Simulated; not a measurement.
# CaPb₃ under pressure: fit and missing row

CaPb₃, Pm-3m, a = 4.862 Å. The structure is a COD entry; whether it is the stable form wasn't checked. The program: PBEsol, PAW, 420 eV, Γ-centred 10×10×10 mesh on 4 atoms, Gaussian smearing 0.10 eV; no spin polarisation. Cell and atoms are relaxed at each pressure, and no other structure is tried, so the rows at high pressure may lie past a change of phase.

| V (Å³/atom) | P (GPa) |
| --- | --- |
| 19.646 | 39.96 |
| 22.256 | 20.00 |
| 24.517 | 10.00 |
| ? | 5.00 |
| 27.572 | 1.98 |
| 28.724 | 0.00 |
| 30.207 | -1.97 |

Problem. Take V0 = 28.724 Å³/atom, fit the third-order Birch–Murnaghan form to the other rows, and predict the missing volume.

Solution. With the Eulerian strain f = ½[(V0/V)^(2/3) − 1] and y = P/[3f(1 + 2f)^(5/2)], the form is the line y = B0 + 1.5 B0 (B0′ − 4) f. Rows (f, y): 0.14410, 49.1; 0.09270, 47.0; 0.05568, 46.0; 0.01383, 44.6; -0.01650, 43.3. Means f = 0.05796, y = 46.000; Σ(Δf)² = 0.01612, ΣΔfΔy = 0.5646; the slope is their ratio. y = 43.97 + 35.02 f GPa, so B0 = 44.0 GPa and B0′ = 4 + 2 × (35.02)/(3 × 43.97) = 4.53. P = 5.00 GPa is met at f = 0.03170 (y = 45.08), so V = V0 (1 + 2f)^(−3/2) = 26.194 Å³/atom. The run gave 26.208 Å³/atom, so the fit is 0.014 Å³/atom too low, within twice the rms miss on the fitted rows (0.008 Å³/atom).

Spin–orbit coupling is left out, which can shift energies with elements as heavy as these.

Cost: 7 of the runs behind this (inputs of 4 atoms) needed 33 to 42 s of wall time each (median 38 s), on one thread of Arm Neoverse V2 or Intel Xeon Platinum 8488C (Sapphire Rapids). For example: PBEsol cell relaxation, 42 s. Launch command: `dft run input.yaml --threads 1 --pin off --max-ram 2560MiB --backend cpu --events-out ev --progress --plain --runs-dir out`. The hosts were shared, and the program was a development build.
